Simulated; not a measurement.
# A free layer of InClO, part 2 of 3

The task, for InClO: strain the sheet in its plane.

DFT PBE+D3(BJ), scalar-relativistic, plane waves, PAW. The steps go on from the part before.

## 3. Changing settings: structure, mp_grid.shift [0.5, 0.5, 0.0], spin_polarized true

Contents of input.yaml:

```yaml
crystal:
  lattice:
    - [3.6266115278, 0.0, 0.0]
    - [0.0, 4.1133697963, 0.0]
    - [0.0, 0.0, 37.2855104553]
  atoms:
    - { symbol: Cl, position: [0.0, 0.5, 0.4247380687] }
    - { symbol: In, position: [0.5, 0.5, 0.4730447442] }
    - { symbol: O, position: [0.5, 0.0, 0.4903663063] }
    - { symbol: O, position: [0.0, 0.5, 0.5096336937] }
    - { symbol: In, position: [0.0, 0.0, 0.5269552558] }
    - { symbol: Cl, position: [0.5, 0.0, 0.5752619313] }
  periodic: [true, true, false]
basis:
  ecutwfc: 420
kpoints:
  mp_grid: { grid: [6, 6, 1], shift: [0.5, 0.5, 0.0] }
hamiltonian:
  xc: pbe
  dispersion: d3bj
scf:
  occupations: { method: gaussian, width: 0.02 }
output:
  forces: true
  eigenvalues: true
  stress: true
magnetization:
  spin_polarized: true
```

The run is started by

```bash
dft run input.yaml --threads 2 --pin off --max-ram 6144MiB --backend cpu --events-out ev --progress --plain --runs-dir out
```

Output, cut to the lines that bear on the results:

```text
Warning: RAYON_NUM_THREADS=2 ignored (pool sized by the plan → 2); use --threads N
[...]
Pseudopotentials: kind: paw
Pseudopotential: Cl, paw, valence charge 7, recommended cutoff 420 eV (normal), Cl.paw
Pseudopotential: In, paw, valence charge 13, recommended cutoff 420 eV (normal), In.paw
Pseudopotential: O, paw, valence charge 6, recommended cutoff 420 eV (normal), O.paw
Functional definition: PBE
[...]
Crystal: 6 atoms, lattice volume = 556.210 Å³
[...]
  atom   4  O     -0.00000000     0.00000000     0.00503167
  atom   5  In    -0.00000000     0.00000000     0.00446388
  atom   6  Cl     0.00000000    -0.00000000    -0.00164990
[...]
--- 2D stress c σ (N/m, compression-positive) ---
       -1.849925       0.000000       0.000000
        0.000000      -0.591714       0.000000
        0.000000       0.000000       0.000000
  P = ½ c Tr σ = -1.2208 N/m
--- Band table (eV; the first three rows and the last of 18) ---
[...]
  ° read free of the cell's end (the report's vacuum.weakly_bound_levels)
```

Wall time 24 s (2 threads of an Arm CPU, shared host); peak memory 0.86 GiB.

| run | ending | energy change | gap (eV) | force (eV/Å) | cycles | time |
| --- | --- | --- | --- | --- | --- | --- |
| step 2 | converged | 0 | 2.55 | 0.01 | - | 2.3 min |
| variant | converged | -0.1 meV/atom | 2.92 | 0.01 | 11 | 24 s |

Changing the k-point mesh and spin polarisation moves the energy by -0.1 meV/atom, and the gap on the mesh goes from 2.55 to 2.92 eV. A gap read on a mesh depends on which points the mesh holds, and a coarse mesh shifts the density too.

## 4. Strain along x, y held: -2 %

Contents of input.yaml:

```yaml
crystal:
  lattice:
    - [3.4843914679, 0.0, 0.0]
    - [0.0, 4.1133697963, 0.0]
    - [0.0, 0.0, 37.2855104553]
  atoms:
    - { symbol: Cl, position: [0.0, 0.5, 0.424012343] }
    - { symbol: In, position: [0.5, 0.5, 0.4728031166] }
    - { symbol: O, position: [0.5, 0.0, 0.4900443296] }
    - { symbol: O, position: [0.0, 0.5, 0.5099556704] }
    - { symbol: In, position: [0.0, 0.0, 0.5271968834] }
    - { symbol: Cl, position: [0.5, 0.0, 0.575987657] }
  periodic: [true, true, false]
basis:
  ecutwfc: 420
kpoints:
  mp_grid: { grid: [6, 6, 1] }
  band_path:
    path:
      - [0, 0, 0]
      - [0.5, 0, 0]
      - [0.5, 0.5, 0]
      - [0, 0.5, 0]
      - [0, 0, 0]
      - [0.5, 0.5, 0]
    npoints: 8
hamiltonian:
  xc: pbe
  dispersion: d3bj
scf:
  occupations: { method: gaussian, width: 0.02 }
output:
  forces: true
  stress: true
  eigenvalues: true
  write_density: true
  write_potential: true
  elf: true
  volumetric_format: npy
relax:
  adjacent_minimum: "off"
  f_tol: 0.01
  max_steps: 40
```

The run is started by

```bash
dft run input.yaml --threads 2 --pin off --max-ram 6144MiB --backend cpu --events-out ev --progress --plain --runs-dir out
```

Output:

```text
Warning: output.stress: scf.convergence.dr2_threshold = 1e-7 eV (the SCF's general default) is looser than the 6e-10 eV advised for a printed stress (1e-10 eV for each atom of the cell: 6). What an SCF threshold leaves in a stress goes as its square root, and in the free energy as the threshold itself, and one threshold admits the most on a small cell: of the crystals measured, under no hybrid functional and no lock of the moments, on runs that ended without the residual-converged pass, on stresses that held no estimate of that error, the worst erred by over 100 MPa in a component at 1e-7 eV an atom and by under 5 at 1e-10. Every solve of this run answers to scf.convergence.dr2_threshold, and the tensor of one is reported: a single SCF on the reported geometry and on this run's grids (its basis.xc_grid and basis.ecutrho_ratio typed), with scf.convergence.dr2_threshold at 6e-10 eV or tighter, prints it and tightens no other solve. Else set scf.convergence.dr2_threshold to 6e-10 eV or tighter. The threshold is an SCF's pass mark: one that does not reach it within its budget of iterations ends unconverged, or closes short of it on a stop that the run arms, and scf.convergence.dr2_threshold's page says what that costs each kind of run
Warning: RAYON_NUM_THREADS=2 ignored (pool sized by the plan → 2); use --threads N
[... 10 set-up lines as earlier in the session ...]
Crystal: 6 atoms, lattice volume = 534.398 Å³
Basis set: ecut = 420 eV, 10355 PW (Γ), exchange–correlation on 48×60×500 points (8 copies of the dense FFT grid, shifted against one another)
Bands: 32, of which v1, the nominal top of the filled ones, is band 26 counted from 1 (25 counted from 0)
[... 1 set-up line as earlier in the session ...]
Space group: Pmmn (ITA 59), of the structure as read, at distance tolerance 8.1e-5 Å
k-points: 16 of 36
[... 10 set-up lines as earlier in the session ...]
SCF iter   1: F=—  HF=-14493.780036 eV  |F-HF|=—  |Δ(HF+E_count)|=         —  Δρ=5.84e-4  dr2=1.53e-3  ethr=1.77e-3  ⟨swp⟩=15.6  Hψ=3884  notcnv=0
preconditioner: auto → Resta (q_TF=auto, 1.850 Å⁻¹)  ε∞=1.6  [insulator: Δε(μ)=2.808 eV  Ē_g=14.905 eV  σ=0.020 eV  W_gap=1.00  n_scr=56 (ndim 8)  ℏωp=11.6 eV  f_vac=0.770  D(μ)=0.00/eV (n_scr^D=0)  ε∞_Penn≈1.6  vacuum switching on, ρ_ref=1.6e-2 e/Å³]
SCF iter   2: F=—  HF=-14493.779679 eV  |F-HF|=—  |Δ(HF+E_count)|=   3.57e-4  Δρ=2.53e-4  dr2=1.92e-4  ethr=2.94e-6  ⟨swp⟩=3.9  Hψ=1619  notcnv=0  defer=32
SCF iter   3: F=—  HF=-14493.779903 eV  |F-HF|=—  |Δ(HF+E_count)|=   2.24e-4  Δρ=1.32e-4  dr2=7.10e-5  ethr=3.70e-7  ⟨swp⟩=2.8  Hψ=1070  notcnv=0  defer=32
SCF iter   4: F=—  HF=-14493.779963 eV  |F-HF|=—  |Δ(HF+E_count)|=   5.99e-5  Δρ=5.98e-5  dr2=2.00e-5  ethr=1.37e-7  ⟨swp⟩=2.8  Hψ=1022  notcnv=0  defer=32
iter 5 did not close the SCF: its close was put off for the readings that it lacked (scf_convergence_deferred on its scf_iter line)
SCF iter   5: F=-14493.779967 eV  HF=-14493.779967 eV  |F-HF|=3.53e-7  |Δ(HF+E_count)|=   4.07e-6  Δρ=1.06e-5  dr2=4.56e-7  ethr=3.84e-8  ⟨swp⟩=2.8  Hψ=824  notcnv=0  defer=32
iter 6 did not close the SCF: its close was put off until two iterations running show no level that it waits for move by more than its bar (scf_convergence_deferred on its scf_iter line)
SCF iter   6: F=-14493.779967 eV  HF=-14493.779967 eV  |F-HF|=1.71e-7  |Δ(HF+E_count)|=   3.89e-7  Δρ=2.34e-6  dr2=2.09e-8  ethr=8.76e-10  ⟨swp⟩=23.8  Hψ=6418  notcnv=0
iter 7 did not close the SCF: its close was put off until two iterations running show no level that it waits for move by more than its bar (scf_convergence_deferred on its scf_iter line)
SCF iter   7: F=-14493.779967 eV  HF=-14493.779967 eV  |F-HF|=3.55e-9  |Δ(HF+E_count)|=   1.73e-7  Δρ=6.35e-7  dr2=2.30e-9  ethr=4.03e-11  ⟨swp⟩=13.7  Hψ=4448  notcnv=0
SCF iter   8: F=-14493.779967 eV  HF=-14493.779967 eV  |F-HF|=1.49e-10  |Δ(HF+E_count)|=   4.52e-9  Δρ=1.58e-7  dr2=9.84e-11  ethr=4.43e-12  ⟨swp⟩=10.1  Hψ=4057  notcnv=0
SCF 1 converged in 8 iterations: F = -14493.779967 eV  dr2 = 9.84e-11
relax step   1: F+E_penalty+E_count = -14493.77996730 eV  Δ(F+E_penalty+E_count) = +0.000e0 eV  max|allowed force component| = 1.876e-1 eV/Å  Δτ_max = 0.0000 Å  (8 SCF iters, dr2 threshold 2.50e-6 eV, accepted)
[... 2 set-up lines as earlier in the session ...]
iter 1 solved again at ethr=1.56e-5 eV; its pass at ethr=3.10e-3 eV (dr2=8.10e-3 eV) is discarded
SCF iter   1: F=—  HF=-14493.787275 eV  |F-HF|=—  |Δ(HF+E_count)|=         —  Δρ=1.12e-3  dr2=8.85e-3  ethr=1.56e-5  ⟨swp⟩=3.1  Hψ=1906  notcnv=0  defer=32
preconditioner: auto → Resta (q_TF=auto, 1.850 Å⁻¹)  ε∞=1.6  [insulator: Δε(μ)=2.707 eV  Ē_g=14.816 eV  σ=0.020 eV  W_gap=1.00  n_scr=56 (ndim 8)  ℏωp=11.6 eV  f_vac=0.767  D(μ)=0.00/eV (n_scr^D=0)  ε∞_Penn≈1.6  vacuum switching on, ρ_ref=1.6e-2 e/Å³]
SCF iter   2: F=—  HF=-14493.785790 eV  |F-HF|=—  |Δ(HF+E_count)|=   1.48e-3  Δρ=5.96e-4  dr2=2.48e-3  ethr=1.56e-5  ⟨swp⟩=4.6  Hψ=1118  notcnv=0  defer=32
SCF iter   3: F=—  HF=-14493.785319 eV  |F-HF|=—  |Δ(HF+E_count)|=   4.71e-4  Δρ=3.19e-4  dr2=3.46e-4  ethr=4.77e-6  ⟨swp⟩=3.2  Hψ=959  notcnv=0  defer=32
SCF iter   4: F=—  HF=-14493.785192 eV  |F-HF|=—  |Δ(HF+E_count)|=   1.27e-4  Δρ=1.17e-4  dr2=5.14e-5  ethr=6.65e-7  ⟨swp⟩=2.6  Hψ=907  notcnv=0  defer=32
iter 5 did not close the SCF: its close was put off until two iterations running show no level that it waits for move by more than its bar (scf_convergence_deferred on its scf_iter line)
SCF iter   5: F=-14493.785188 eV  HF=-14493.785187 eV  |F-HF|=7.15e-7  |Δ(HF+E_count)|=   4.96e-6  Δρ=2.47e-5  dr2=1.33e-6  ethr=4.23e-9  ⟨swp⟩=27.6  Hψ=7305  notcnv=0
iter 6 did not close the SCF: its close was put off until two iterations running show no level that it waits for move by more than its bar (scf_convergence_deferred on its scf_iter line)
SCF iter   6: F=-14493.785188 eV  HF=-14493.785188 eV  |F-HF|=8.05e-8  |Δ(HF+E_count)|=   7.17e-7  Δρ=6.82e-6  dr2=1.31e-7  ethr=2.56e-9  ⟨swp⟩=12.6  Hψ=5126  notcnv=0
SCF iter   7: F=-14493.785188 eV  HF=-14493.785188 eV  |F-HF|=2.33e-9  |Δ(HF+E_count)|=   9.67e-8  Δρ=9.56e-7  dr2=3.72e-9  ethr=2.51e-10  ⟨swp⟩=11.8  Hψ=5053  notcnv=0
SCF 2 converged in 7 iterations: F = -14493.785188 eV  dr2 = 3.72e-9
relax step   2: F+E_penalty+E_count = -14493.78518785 eV  Δ(F+E_penalty+E_count) = -5.221e-3 eV  max|allowed force component| = 8.771e-2 eV/Å  Δτ_max = 0.0419 Å  (7 SCF iters, dr2 threshold 2.20e-6 eV, accepted)
SCF iter   1: F=—  HF=-14493.786562 eV  |F-HF|=—  |Δ(HF+E_count)|=         —  Δρ=3.16e-4  dr2=7.23e-4  ethr=1.55e-5  ⟨swp⟩=3.9  Hψ=1380  notcnv=0  defer=32
preconditioner: auto → Resta (q_TF=auto, 1.850 Å⁻¹)  ε∞=1.6  [insulator: Δε(μ)=2.756 eV  Ē_g=14.862 eV  σ=0.020 eV  W_gap=1.00  n_scr=56 (ndim 8)  ℏωp=11.6 eV  f_vac=0.768  D(μ)=0.00/eV (n_scr^D=0)  ε∞_Penn≈1.6  vacuum switching on, ρ_ref=1.6e-2 e/Å³]
SCF iter   2: F=—  HF=-14493.786428 eV  |F-HF|=—  |Δ(HF+E_count)|=   1.34e-4  Δρ=1.69e-4  dr2=1.87e-4  ethr=1.39e-6  ⟨swp⟩=3.3  Hψ=1098  notcnv=0  defer=32
SCF iter   3: F=—  HF=-14493.786315 eV  |F-HF|=—  |Δ(HF+E_count)|=   1.14e-4  Δρ=9.34e-5  dr2=3.15e-5  ethr=3.59e-7  ⟨swp⟩=2.9  Hψ=835  notcnv=0  defer=32
SCF iter   4: F=—  HF=-14493.786311 eV  |F-HF|=—  |Δ(HF+E_count)|=   3.66e-6  Δρ=3.64e-5  dr2=5.34e-6  ethr=6.06e-8  ⟨swp⟩=3.0  Hψ=903  notcnv=0  defer=32
SCF iter   5: F=-14493.786310 eV  HF=-14493.786310 eV  |F-HF|=6.06e-8  |Δ(HF+E_count)|=   6.68e-7  Δρ=8.38e-6  dr2=1.61e-7  ethr=9.25e-10  ⟨swp⟩=23.0  Hψ=6547  notcnv=0
SCF 3 converged in 5 iterations: F = -14493.786310 eV  dr2 = 1.61e-7
relax step   3: F+E_penalty+E_count = -14493.78631026 eV  Δ(F+E_penalty+E_count) = -1.122e-3 eV  max|allowed force component| = 2.331e-2 eV/Å  Δτ_max = 0.0128 Å  (5 SCF iters, dr2 threshold 4.81e-7 eV, accepted)
SCF iter   1: F=—  HF=-14493.786515 eV  |F-HF|=—  |Δ(HF+E_count)|=         —  Δρ=1.23e-4  dr2=8.99e-5  ethr=9.56e-7  ⟨swp⟩=2.1  Hψ=1250  notcnv=0  defer=32
preconditioner: auto → Resta (q_TF=auto, 1.850 Å⁻¹)  ε∞=1.6  [insulator: Δε(μ)=2.753 eV  Ē_g=14.856 eV  σ=0.020 eV  W_gap=1.00  n_scr=56 (ndim 8)  ℏωp=11.6 eV  f_vac=0.768  D(μ)=0.00/eV (n_scr^D=0)  ε∞_Penn≈1.6  vacuum switching on, ρ_ref=1.6e-2 e/Å³]
SCF iter   2: F=—  HF=-14493.786409 eV  |F-HF|=—  |Δ(HF+E_count)|=   1.06e-4  Δρ=5.41e-5  dr2=1.27e-5  ethr=1.73e-7  ⟨swp⟩=3.1  Hψ=1160  notcnv=0  defer=31
SCF iter   3: F=—  HF=-14493.786406 eV  |F-HF|=—  |Δ(HF+E_count)|=   3.51e-6  Δρ=1.61e-5  dr2=1.19e-6  ethr=2.45e-8  ⟨swp⟩=3.2  Hψ=1034  notcnv=0  defer=31
SCF iter   4: F=—  HF=-14493.786406 eV  |F-HF|=—  |Δ(HF+E_count)|=   1.92e-7  Δρ=6.32e-6  dr2=1.55e-7  ethr=2.29e-9  ⟨swp⟩=2.9  Hψ=1020  notcnv=0  defer=31
SCF iter   5: F=-14493.786406 eV  HF=-14493.786406 eV  |F-HF|=1.32e-8  |Δ(HF+E_count)|=   4.29e-9  Δρ=1.98e-6  dr2=2.32e-8  ethr=1.92e-10  ⟨swp⟩=21.0  Hψ=5545  notcnv=0
SCF 4 converged in 5 iterations: F = -14493.786406 eV  dr2 = 2.32e-8
relax step   4: F+E_penalty+E_count = -14493.78640559 eV  Δ(F+E_penalty+E_count) = -9.533e-5 eV  max|allowed force component| = 1.453e-3 eV/Å  Δτ_max = 0.0034 Å  (5 SCF iters, accepted)
NSCF: frozen V_eff on 41 k-points
WARN: The output density's exchange-correlation potential varies sharply where the density is thin. Do not read a vacuum level from v_tot or v_xc, or from such a field of the output density. On a cell that repeats whose density bears no net charge and no dipole along the vacuum's axis use v_es (v_loc + v_h of the components); under efield.dipole_correction with no amplitude use v_es + v_field, which holds any external_charges[].barrier, or the levels of the report's work_function block, which leave it out; under a non-zero efield.amplitude the vacuum is tilted and has no level; on a cell that repeats and bears such a dipole with no correction it is tilted too, and efield.dipole_correction with no amplitude gives each side of its ramp a level where efield: is served; in a cell that repeats whose density bears a net charge (total_charge, or a fill off its count) it is curved and has none; of a slab under crystal.periodic whose density bears no net charge use v_es, which has a level on each side, short of where the two are joined; of another it falls or rises all the way out and has none; of a slab beside external_charges read slab_vacuum_level instead, which it has where they leave it neutral. The grid or the basis barely resolves most such structure, and the values can differ between equally converged runs; as a rule a tighter scf.convergence.dr2_threshold does not remove it. Where the density itself ripples (under the LDA too) a higher basis.ecutwfc lessens it. The files hold the spikes' plane waves up to the density's cutoff. Files: v_tot_of_output_density and the like, and their columns of v_z.tsv (output.write_potential); v_xc_of_output_density and the like, and their columns of v_comp_z.tsv (output.write_potential_components). Measured: with its Gaussian average of σ = 0.25 Å subtracted twice, the exchange-correlation potential is over 0.1 eV at 40 of the grid points where the equally averaged density (valence and model cores) is under 1e-3 e/Å³, and 0.414 eV at the most among them, at an averaged density of 9.4e-4 e/Å³. The input density's (outcome.potential() and, of a run that writes arrays, v_tot and v_xc) is over 0.1 eV, so measured, at 38 points of its own thin density, 0.413 eV at the most. See output.write_potential in the manual, Limitations
SCF converged after 5 iterations
Free energy (F): -14493.786406 eV
Harris-Foulkes:  -14493.786406 eV  (|F-HF|=1.32e-8)
Internal energy: -14493.786406 eV  (E = F + TS)
E sigma→0 (E₀):  -14493.786406 eV
Fermi energy:    -6.291721 eV
--- Per-component energies (eV) ---
  E_band       = -810.172107
  E_kinetic    = 1161.586321
  E_local      = -129165.963013  (includes V_loc(G=0)·N_el)
  E_nonlocal   = 895.215085
  E_hartree    = 63807.191916
  E_xc         = -788.572318
  E_vxc        = -626.682895  (∫ρ·V_xc dr)
  E_paw        = -9955.789739  (= ΣΔE_a)
  E_vpaw       = -688.737838  (= ΣTr[D̂ρ^β])
  E_aug_tail   = 0.005046  (compensation charges beyond the density's cutoff)
  E_ewald      = 59553.507088
  E_disp       = -0.966791  (pairwise vdW)
  E_smearing   = -0.000000  (= −TS)
  E_closure    = 0.000000  (closes the sum)
  Σ components = -14493.786406   (vs F -14493.786406, Δ=0.00e0)
--- Forces (eV/Å), atoms counted from 1 ---
  atom   1  Cl     0.00000000    -0.00000000    -0.00028900
  atom   2  In    -0.00000000     0.00000000     0.00141961
  atom   3  O      0.00000000     0.00000000    -0.00145295
  atom   4  O     -0.00000000    -0.00000000     0.00145295
  atom   5  In     0.00000000    -0.00000000    -0.00141961
  atom   6  Cl    -0.00000000     0.00000000     0.00028900
  max |Σ_I F_I| component: 0.00e0 eV/Å
--- 2D stress c σ (N/m, compression-positive) ---
        1.984086       0.000000       0.000000
        0.000000       0.588333       0.000000
        0.000000       0.000000       0.000000
  P = ½ c Tr σ = 1.2862 N/m
--- Band table (eV; the first three rows and the last of 16) ---
  k-point 0: bands = ["-24.9898", "-24.1900", "-21.4704", "-21.3939", "-20.2138", "-20.2015", "-20.1607", "-20.0764", "-20.0245", "-19.9329", "-19.8735", "-19.8003", "-19.6704", "-18.6310", "-11.9624", "-11.3632", "-10.4789", "-9.9888", "-9.0567", "-8.6888", "-8.6707", "-8.4959", "-8.3990", "-8.2760", "-8.0954", "-7.8422", "-4.9155", "-2.7592", "-1.0520 (-1.0520°)", "-0.7471 (-0.7472°)", "-0.1118", "-0.0212"]
  k-point 1: bands = ["-24.8834", "-24.1753", "-21.4551", "-21.3821", "-20.2117", "-20.1867", "-20.1455", "-20.0940", "-20.0641", "-19.9047", "-19.8827", "-19.8067", "-19.6708", "-18.8304", "-12.2895", "-10.8949", "-10.8309", "-9.8514", "-9.5554", "-8.8309", "-8.6345", "-8.5261", "-8.4403", "-8.0843", "-7.9978", "-7.8868", "-4.3854", "-2.6223", "-0.7966 (-0.7966°)", "-0.6104 (-0.6104°)", "0.0695", "0.0759"]
  k-point 2: bands = ["-24.6178", "-24.1892", "-21.4183", "-21.3669", "-20.2015", "-20.1300", "-20.1262", "-20.1077", "-20.0949", "-19.8685", "-19.8656", "-19.8222", "-19.7354", "-19.2744", "-12.5053", "-11.7745", "-10.0758", "-9.5865", "-9.4888", "-9.1165", "-9.0391", "-8.6816", "-8.4933", "-8.0589", "-7.9747", "-7.9572", "-3.2715", "-2.4264", "-1.0159", "-0.1058 (-0.1058°)", "0.4999", "0.6210"]
  k-point 15: bands = ["-24.2661", "-24.2661", "-21.3405", "-21.3405", "-20.0938", "-20.0938", "-20.0700", "-20.0700", "-19.8551", "-19.8551", "-19.7717", "-19.7717", "-19.1350", "-19.1350", "-12.9784", "-12.9784", "-10.6912", "-10.6912", "-10.3408", "-10.3408", "-8.8151", "-8.8151", "-8.3825", "-8.3825", "-7.6681", "-7.6681", "-2.3887", "-2.3887", "-0.9051", "-0.9051", "1.0839", "1.0839"]
  ° read free of the cell's end (the report's vacuum.weakly_bound_levels)
--- Relaxed structure (4 steps of the walk, 4 accepted, 0 SCFs on fresh bases) ---
  F+E_penalty+E_count = -14493.78640559 eV   max|allowed force component| = 1.453e-3 eV/Å
  cell:  # Å, volume = 534.3980 Å³
    - [3.4843914679, 0.0, 0.0]
    - [0.0, 4.1133697963, 0.0]
    - [0.0, 0.0, 37.2855104553]
  atoms:
    - { symbol: Cl, position: [4.50896929537666e-19, 0.5, 0.42325326939128977] }
    - { symbol: In, position: [0.49999999999999994, 0.5, 0.4725508432096171] }
    - { symbol: O, position: [0.49999999999999994, -1.6308172522505865e-36, 0.4897165938573468] }
    - { symbol: O, position: [-1.9467814236507852e-19, 0.5, 0.5102834061426532] }
    - { symbol: In, position: [-1.4985278874471218e-19, 2.2099859960405147e-36, 0.5274491567903831] }
    - { symbol: Cl, position: [0.49999999999999994, 1.2955090321616809e-36, 0.5767467306087103] }
```

Wall time 2.1 min (2 threads of an Arm CPU, shared host); peak memory 0.85 GiB.

Relaxation path:

| step | energy from step 1 (eV/cell) | largest force component (eV/Å) |
| --- | --- | --- |
| 1 | 0.0000 | 0.1876 |
| 2 | -0.0052 | 0.0877 |
| 3 | -0.0063 | 0.0233 |
| 4 | -0.0064 | 0.0015 |

Step 1 is the start.

From the log: gap 2.75 eV; ionisation potential 7.67 eV; electron affinity 4.92 eV.

From bands.tsv, the levels nearest the gap at the path's corners, in eV from the valence-band top:

```tsv
point	band 23	band 24	band 25	band 26	band 27	band 28	band 29	band 30
Γ	-0.73	-0.61	-0.43	-0.18	2.75	4.91	6.62	6.92
X	-0.57	-0.57	-0.55	-0.55	4.57	4.57	8.05	8.05
S	-0.72	-0.72	0.00	0.00	5.28	5.28	6.76	6.76
Y	-0.66	-0.66	-0.36	-0.36	5.14	5.14	6.94	6.94
Γ	-0.73	-0.61	-0.43	-0.18	2.75	4.91	6.62	6.92
S	-0.72	-0.72	0.00	0.00	5.28	5.28	6.76	6.76
```

Highest filled and lowest empty level along the path:

```
distance (1/Å)  highest filled (eV)  lowest empty (eV)
          0.00                -0.18               2.75
          0.45                -0.55               3.91
          0.90                -0.55               4.57
          1.28                -0.51               4.83
          1.67                 0.00               5.28
          2.12                -0.18               5.61
          2.57                -0.36               5.14
          2.95                -0.23               3.83
          3.33                -0.18               2.75
          3.92                -0.19               4.55
          4.51                 0.00               5.28
```

Density in a lattice plane of the grid's cell (edges 3.48 and 37.29 Å, at 0.000 of the third edge), which holds O and In and Cl.

Values in e/Å³, 12 rows by 6 columns:
```
0.00 0.00 0.00 0.00 0.00 0.00
0.00 0.00 0.00 0.00 0.00 0.00
0.00 0.00 0.00 0.00 0.00 0.00
0.00 0.00 0.00 0.00 0.00 0.00
0.06 0.25 1.57 0.67 1.57 0.25
0.43 0.33 1.32 4.66 1.32 0.33
0.02 0.01 0.01 0.00 0.01 0.01
0.00 0.00 0.00 0.00 0.00 0.00
0.00 0.00 0.00 0.00 0.00 0.00
0.00 0.00 0.00 0.00 0.00 0.00
0.00 0.00 0.00 0.00 0.00 0.00
0.00 0.00 0.00 0.00 0.00 0.00
```
Columns run along the first of these edges and rows up along the second, over one cell in 6 and 12 even steps from the bottom left corner. Atoms in the plane (fractional): O at (0.50, 0.49), In at (1.00, 0.53), Cl at (0.50, 0.58).

ELF in the same plane.

Ten even steps from '0' (0.00) to '9' (0.88):
```
000000
000000
000000
000000
000000
000000
000000
049994
216861
219791
000100
000000
000000
000000
000000
000000
000000
000000
000000
000000
```
Columns run along the first of these edges and rows up along the second, over one cell in 6 and 20 even steps from the bottom left corner. Atoms in the plane (fractional): O at (0.50, 0.49), In at (1.00, 0.53), Cl at (0.50, 0.58).

Both are smooth fields of the valence electrons: close to the nuclei they are not physical.

The highest ELF values outside the cores: 0.91 beside Cl, off the lines to its neighbours, 0.8 Å from Cl; 0.83 in the shell around O, 0.6 Å from O.

[end of part 2 of 3]
